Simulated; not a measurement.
Here is an input file for RuN, space group F-43m. Write the same calculation for the Python package.

```yaml
crystal:
  lattice:
    - [0.0, 2.28214, 2.28214]
    - [2.28214, 0.0, 2.28214]
    - [2.28214, 2.28214, 0.0]
  atoms:
    - { symbol: Ru, position: [0.0, 0.0, 0.0] }
    - { symbol: "N", position: [0.75, 0.75, 0.75] }
basis:
  ecutwfc: 420.0
kpoints:
  mp_grid: { grid: [8, 8, 8] }
hamiltonian:
  xc: pbesol
scf:
  occupations: { method: fermi_dirac, width: 0.1 }
output:
  eigenvalues: true
```

On the command line:
```console
$ dft run input.yaml --threads 1 --pin off --max-ram 3072MiB --backend cpu --events-out ev --progress --plain --runs-dir out
Engine: dft, aarch64-unknown-linux-gnu
Pseudopotentials: kind: paw
Pseudopotential: Ru, paw, valence charge 16, recommended cutoff 420 eV (normal), Ru.paw
Pseudopotential: N, paw, valence charge 5, recommended cutoff 420 eV (normal), N.paw
Functional definition: PBEsol
  exchange = pbesol_x
  correlation = pbesol_c
Crystal: 2 atoms, lattice volume = 23.772 Å³
Basis set: ecut = 420 eV, 459 PW (Γ)
Bands: 15, of which v1, the nominal top of the filled ones, is band 11 counted from 1 (10 counted from 0)
Symmetry: 24 space group operations
Space group: F-43m (ITA 216), of the structure as read, at distance tolerance 2.9e-5 Å
k-points: 29 of 512 (time reversal used)
Non-local potential: Ru, projectors of the file, l = 0: 3, l = 1: 2, l = 2: 2, l = 3: 1
Non-local potential: N, projectors of the file, l = 0: 2, l = 1: 2, l = 2: 1
PAW form: soft (Blöchl's): semilocal exchange-correlation on the pseudo side does not see the compensation charge
PAW frozen core: Ru, regenerated for the run's functional, and the local potential with it (the file was generated under x = pbe(κ = 0.804, μ = 0.2195149727645171), c = pbe(β = 0.06672455060314922))
PAW frozen core: N, regenerated for the run's functional, and the local potential with it (the file was generated under x = pbe(κ = 0.804, μ = 0.2195149727645171), c = pbe(β = 0.06672455060314922))
PAW one-centre angular grid: Ru, 590 points (default); XC on 64 Gauss nodes
PAW one-centre angular grid: N, 110 points (default); XC on 64 Gauss nodes
Initial density: superposition of atomic densities (neutral atoms: chi_scale 0, normalization atom), corrected by the library's trained network
Initial wavefunctions: pseudopotential atomic-orbital guess
Functional: x = pbesol(κ = 0.804, μ = 0.12345679012345678), c = pbesol(β = 0.046)
SCF iter   1: F=—  HF=-6194.635171 eV  |F-HF|=—  |Δ(HF+E_count)|=         —  Δρ=1.43e-2  dr2=3.39e-2  ethr=1.77e-3  ⟨swp⟩=5.0  Hψ=2376  notcnv=0
preconditioner: auto → none  [metal: Δε(μ)=0.072 eV  Ē_g=10.980 eV  σ=0.100 eV  W_gap=0.17  n_scr=8 (ndim 8)  ℏωp=27.5 eV  f_vac=0.008  D(μ)=1.40/eV (n_scr^D=14)  sad-step TF]
SCF iter   2: F=—  HF=-6194.630497 eV  |F-HF|=—  |Δ(HF+E_count)|=   4.67e-3  Δρ=8.22e-3  dr2=1.31e-2  ethr=1.61e-4  ⟨swp⟩=1.0  Hψ=668  notcnv=0
SCF iter   3: F=—  HF=-6194.628712 eV  |F-HF|=—  |Δ(HF+E_count)|=   1.78e-3  Δρ=1.18e-3  dr2=2.25e-4  ethr=6.23e-5  ⟨swp⟩=2.1  Hψ=675  notcnv=0
SCF iter   4: F=—  HF=-6194.628652 eV  |F-HF|=—  |Δ(HF+E_count)|=   6.01e-5  Δρ=2.85e-4  dr2=1.04e-5  ethr=1.07e-6  ⟨swp⟩=2.5  Hψ=732  notcnv=0
SCF iter   5: F=—  HF=-6194.628653 eV  |F-HF|=—  |Δ(HF+E_count)|=   1.91e-7  Δρ=4.17e-5  dr2=3.40e-7  ethr=4.97e-8  ⟨swp⟩=2.0  Hψ=715  notcnv=0
SCF iter   6: F=-6194.628653 eV  HF=-6194.628653 eV  |F-HF|=5.91e-10  |Δ(HF+E_count)|=   4.89e-8  Δρ=5.39e-6  dr2=1.97e-9  ethr=4.76e-10  ⟨swp⟩=3.3  Hψ=1362  notcnv=0
SCF 1 converged in 6 iterations: F = -6194.628653 eV  dr2 = 1.97e-9
  greatest PAW one-centre occupation: 0.999 electrons in one spin orbital (limit 2), on the Ru atom at site 0 (counted from 0), in its partial waves of l = 0
SCF converged after 6 iterations
Free energy (F): -6194.628653 eV
Harris-Foulkes:  -6194.628653 eV  (|F-HF|=5.91e-10)
Internal energy: -6194.584076 eV  (E = F + TS)
E sigma→0 (E₀):  -6194.606364 eV
Entropy (-TS):   -0.044576 eV (-22.288 meV/atom)
Fermi energy:    16.031576 eV
--- Per-component energies (eV) ---
  E_band       = -144.564923
  E_kinetic    = 641.347950
  E_local      = -1825.682523  (includes V_loc(G=0)·N_el)
  E_nonlocal   = 392.695414
  E_hartree    = 600.360005
  E_xc         = -246.761691
  E_vxc        = -311.752586  (∫ρ·V_xc dr)
  E_paw        = -3522.151781  (= ΣΔE_a)
  E_vpaw       = -241.891607  (= ΣTr[D̂ρ^β])
  E_aug_tail   = -0.000111  (compensation charges beyond the density's cutoff)
  E_ewald      = -2234.672734
  E_core_change = 0.281395  (= ΣΔE_core)
  E_smearing   = -0.044576  (= −TS)
  E_closure    = -0.000000  (closes the sum)
  Σ components = -6194.628653   (vs F -6194.628653, Δ=0.00e0)
--- Band table (eV; the first three rows and the last of 29) ---
  k-point 0: bands = ["-57.0748", "-27.0541", "-27.0541", "-27.0541", "-0.6261", "9.0961", "9.0961", "9.0961", "14.4303", "14.4303", "17.2557", "20.3899", "20.3899", "20.3899", "30.6171"]
  k-point 1: bands = ["-57.0721", "-27.0854", "-27.0587", "-27.0587", "-0.4726", "8.9768", "9.2169", "9.2169", "14.3514", "14.3514", "17.8641", "19.9536", "20.3209", "20.3209", "28.6802"]
  k-point 2: bands = ["-57.0655", "-27.1603", "-27.0697", "-27.0697", "-0.1174", "8.9374", "9.4820", "9.4820", "14.3290", "14.3290", "17.8258", "19.9155", "19.9155", "20.3006", "26.1054"]
  k-point 28: bands = ["-57.0502", "-27.2167", "-27.1758", "-27.1324", "0.6262", "9.1587", "10.5248", "11.3014", "13.2867", "14.2497", "15.7300", "16.8922", "18.4915", "25.9547", "27.2788"]
```

`run.py`:
```python
"""Single point of RuN."""

from collections import Counter
import json
import warnings

import dft as az
import numpy as np

params = {
    "smearing": "fermi_dirac",
    "smearing_width": 0.1,
    "functional": "pbesol",
    "cutoff": 420,
    "k_length": 22,
}

warnings.simplefilter("ignore", az.DeckWarning)

xtal = (
    az.Lattice.of((0.0, 2.28214, 2.28214), (2.28214, 0.0, 2.28214), (2.28214, 2.28214, 0.0))
    .atom("Ru", (0.0, 0.0, 0.0))
    .atom("N", (0.75, 0.75, 0.75))
)

# functional, basis and sampling
job = (
    xtal.calculation()
    .occupations(params["smearing"], width=params["smearing_width"])
    .functional(params["functional"])
    .basis(params["cutoff"])
    .kpoints(length=params["k_length"])
    .compute(band_table=True)
)
outcome = job.run(events_out="events.ndjson")
rep = outcome.report
with open("events.ndjson") as stream:
    kinds = Counter(json.loads(line)["event"] for line in stream)
print("events:", {kind: kinds[kind] for kind in ("scf_iter", "scf_done", "notice", "finished")})

for key in ("converged", "n_iterations", "n_electrons", "n_kpoints", "n_pw", "n_symmetry_ops", "free_energy_ev", "fermi_energy_ev"):
    print(f"{key:18s} {rep[key]}")

table = np.array(rep["eigenvalues_ev"]) - rep["fermi_energy_ev"]
filling = np.array(rep["occupations"])
weights = np.tile(rep["kweights"], len(table) // len(rep["kweights"]))
print("band   lowest  highest (eV from E_F)  electrons")
for band in range(table.shape[1]):
    if table[:, band].max() > -8:
        print(f"{band + 1:4d} {table[:, band].min():8.3f} {table[:, band].max():8.3f} {weights @ filling[:, band]:18.4f}")
print("electrons counted from the table:", round(float(weights @ filling.sum(axis=1)), 5))

print(job.to_python())

print("doubts on the final state:", rep["published_state_doubts"] or "none")
print("warnings:", sorted({n["data"]["kind"] for n in outcome.notices if n["data"].get("severity") in ("warning", "doubt")}) or "none")
```

```console
$ python run.py
events: {'scf_iter': 6, 'scf_done': 1, 'notice': 2, 'finished': 1}
converged          True
n_iterations       6
n_electrons        21.0
n_kpoints          29
n_pw               459
n_symmetry_ops     24
free_energy_ev     -6194.6286525325595
fermi_energy_ev    16.031576446527417
band   lowest  highest (eV from E_F)  electrons
   6   -7.742   -6.355             2.0000
   7   -6.936   -4.658             2.0000
   8   -6.936   -4.658             2.0000
   9   -3.179   -1.112             2.0000
  10   -1.782   -0.618             1.9999
  11   -0.742    2.948             1.0000
  12    0.658    4.358             0.0000
  13    0.658    4.358             0.0000
  14    4.133    9.923             0.0000
  15    8.781   14.586             0.0000
electrons counted from the table: 21.0
(
    az.Lattice.of(((0.0, 2.28214, 2.28214), (2.28214, 0.0, 2.28214), (2.28214, 2.28214, 0.0)))
    .atom("Ru", (0.0, 0.0, 0.0))
    .atom("N", (0.75, 0.75, 0.75))
    .calculation()
    .basis(cutoff=420.0)
    .kpoints(8, 8, 8)
    .functional("pbesol")
    .occupations(method="fermi_dirac", width=0.1)
    .band_table(publish=True)
)

doubts on the final state: none
warnings: none
```

Absolute energies stand on the zero of these potentials, so only differences at equal settings mean something. A total without «per atom» is that of the cell as typed. The run is spin-unpolarised. The mesh is modest for a metal, so energies can be off by several to tens of meV an atom and pressures by half a GPa or more; differences at equal mesh fare better. The zero of the levels is a convention of the potentials, so an absolute Fermi energy is no work function. This cell is a computed structure, which may not be the phase found in nature. Levels are Kohn-Sham eigenvalues on this mesh, without spin-orbit coupling. Finished in 1.4 s on 1 thread of Arm Neoverse V2, with other jobs on the host, peak memory 0.33 GiB.

(Lines on the test bed's own set-up are left out of the output.)
